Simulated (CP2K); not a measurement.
# NaBi in CP2K: the effect of functional

The system is NaBi.

```
Bi Na
1.0
     3.40520    0.00000    0.00000
     0.00000    3.40520    0.00000
     0.00000    0.00000    4.86714
Bi Na
1 1
Direct
  0.00000 0.00000 0.00000
  0.50000 0.50000 0.50000
```

The cell is a database's computed one.

Alike in all runs:

| Quantity | Value |
| --- | --- |
| Program | CP2K 2026.2 |
| Task | atomic charges |
| Potentials or basis | POTENTIAL_UZH Bi GTH-PBE-q5, Na GTH-PBE-q9; TZVP-MOLOPT-PBE-GTH basis |
| Density cutoff | 19048 eV |
| k mesh | 8 × 8 × 6 |
| Occupations | fermi-dirac, width 0.05 eV |
| Spin | no spin polarisation |

```csv
functional,pressure (GPa)
LDA,0.0
PBEsol,0.7
revPBE,2.1
WC,0.9
optB88-vdW,1.7
HLE17,?
```

What does the run with functional HLE17 give?

Pressure -1.0 GPa.

Caveats: the potentials were made for another functional, which shifts forces and pressure; the basis of atomic orbitals isn't converged, which shifts pressures, moduli and gaps; the potentials were made for a functional far from this one (some runs).

Runs at the PBE level aren't shown here.

Timing: 6 timed runs behind this (inputs of 2 atoms) needed 36 s to 1.8 min of wall time each (median 40 s), on one thread of Arm Neoverse V2. Launch command: `OMP_NUM_THREADS=1 cp2k.psmp -i nabi_charges.inp -o nabi_charges.out`. The hosts were shared with other jobs.
